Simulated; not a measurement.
A sound run on MnSb (Fm-3m), volume scaled by 1.12, no spin polarisation (DFT, PBE, PAW with the program's default frozen-core files, scalar-relativistic):

```yaml
crystal:
  lattice:
    - [0.0, 2.9026208189, 2.9026208189]
    - [2.9026208189, 0.0, 2.9026208189]
    - [2.9026208189, 2.9026208189, 0.0]
  atoms:
    - { symbol: Mn, position: [0.0, 0.0, 0.0] }
    - { symbol: Sb, position: [0.5, 0.5, 0.5] }
kpoints:
  mp_grid: { grid: [12, 12, 12] }
scf:
  occupations: { method: fermi_dirac, width: 0.08 }
hamiltonian:
  xc: pbe
  pseudopotentials: { kind: paw }
output:
  forces: true
  stress: true
  eigenvalues: true
```

It converged in 6 iterations. The run has no spin polarisation. Pressure -16.59 GPa.

The input is then changed, output keys apart:

```diff
+  convergence: { dr2_threshold: 0.0001 }
+  hubbard: { sites: [{ species: Mn, l: d, u_eff: 5.0 }], double_counting: fll }
```

Question: How does the run end?

Answer: The calculation finished and met its thresholds. Free energy -10376.8533 eV against -10381.0284 eV (not comparable, since the functional, the files or the filling changed), cell moment 0.00 μB, pressure -4.90 GPa. These settings were drawn wide on purpose, so the numbers show their effect and aren't offered as converged values.
```
Warning: scf.convergence.dr2_threshold = 1e-4 eV is looser than this run's default, which is 1e-7 eV or tighter. The error in the forces grows as the threshold's square root, so leave the key out unless less accurate forces are enough
Warning: output.stress: scf.convergence.dr2_threshold = 1e-4 eV is looser than the 2e-10 eV advised for a printed stress (1e-10 eV for each atom of the cell: 2). What an SCF threshold leaves in a stress goes as its square root, and in the free energy as the threshold itself, and one threshold admits the most on a small cell: of the crystals measured, under no hybrid functional and no lock of the m …
Mn: projections on atomic orbitals take those of the free atom [Ne] 3s2 3p6 3d5 4s2, of charge +0.00 (hamiltonian.pseudopotentials.projection_atoms); the dataset's partial waves leave at most 9.0e-7 of an orbital's norm unspanned inside its sphere
Sb: projections on atomic orbitals take those of the free atom [Kr] 4d10 5s2 5p3, of charge +0.00 (hamiltonian.pseudopotentials.projection_atoms); the dataset's partial waves leave at most 3.6e-6 of an orbital's norm unspanned inside its sphere
Engine: dft
Pseudopotentials: kind: paw
Pseudopotential: Mn, paw, valence charge 15, recommended cutoff 420 eV (normal), Mn.paw
Pseudopotential: Sb, paw, valence charge 15, recommended cutoff 420 eV (normal), Sb.paw
Functional definition: PBE
  parameter kappa = 0.804
  parameter beta = 0.06672455060314922
  exchange = pbe_x(kappa = kappa, mu = beta*pi^2/3)
  correlation = pbe_c(beta = beta)
Crystal: 2 atoms, lattice volume = 48.910 Å³
Basis set: ecut = 420 eV, 941 PW (Γ), exchange–correlation on 60×60×60 points (8 copies of the dense FFT grid, shifted against one another)
Bands: 19, of which v1, the nominal top of the filled ones, is band 15 counted from 1 (14 counted from 0)
Symmetry: 48 space group operations
[...]
  Σ components = -10376.853258   (vs F -10376.853258, Δ=0.00e0)
--- Forces (eV/Å), atoms counted from 1 ---
  atom   1  Mn    -0.00000000     0.00000000    -0.00000000
  atom   2  Sb     0.00000000    -0.00000000     0.00000000
  max |Σ_I F_I| component: 6.86e-29 eV/Å
--- Stress (GPa, compression-positive) ---
       -4.897466       0.000000      -0.000000
       -0.000000      -4.897466      -0.000000
        0.000000      -0.000000      -4.897466
  P = ⅓ Tr σ = -4.8975 GPa (-48.975 kbar)
--- Band table (eV; the first three rows and the last of 72) ---
  k-point 0: bands = ["-68.1128", "-36.9310", "-36.9310", "-36.9310", "-19.0914", "-19.0914", "-19.0659", "-19.0659", "-19.0659", "-0.8210", "7.6754", "7.6754", "7.6754", "11.0315", "11.0315", "11.0315", "12.0245", "12.0245", "14.2142"]
  k-point 1: bands = ["-68.1127", "-36.9312", "-36.9310", "-36.9310", "-19.0914", "-19.0914", "-19.0657", "-19.0655", "-19.0655", "-0.7445", "7.6132", "7.6851", "7.6851", "10.4675", "10.8043", "10.8043", "12.2881", "12.2881", "14.7307"]
  k-point 2: bands = ["-68.1127", "-36.9316", "-36.9311", "-36.9311", "-19.0913", "-19.0913", "-19.0652", "-19.0644", "-19.0644", "-0.5204", "7.3603", "7.7098", "7.7098", "9.4983", "10.4252", "10.4252", "12.7737", "12.7737", "15.2822"]
  k-point 71: bands = ["-68.1127", "-36.9325", "-36.9325", "-36.9320", "-19.0941", "-19.0890", "-19.0621", "-19.0621", "-19.0551", "1.3850", "6.5035", "6.5035", "7.4729", "8.2761", "8.5679", "8.5679", "11.9874", "12.7721", "15.9388"]
Occupation matrices written to <dir>
```

Of two timed runs behind this (inputs of 2 atoms), the shorter took 2.7 s of wall time and the longer 6.2 s, on one thread of Arm Neoverse V2. Launch command: `dft run input.yaml --threads 1 --pin off --max-ram 3072MiB --backend cpu --events-out ev --progress --plain --runs-dir out`. The hosts were shared with other jobs. The program was a development build.
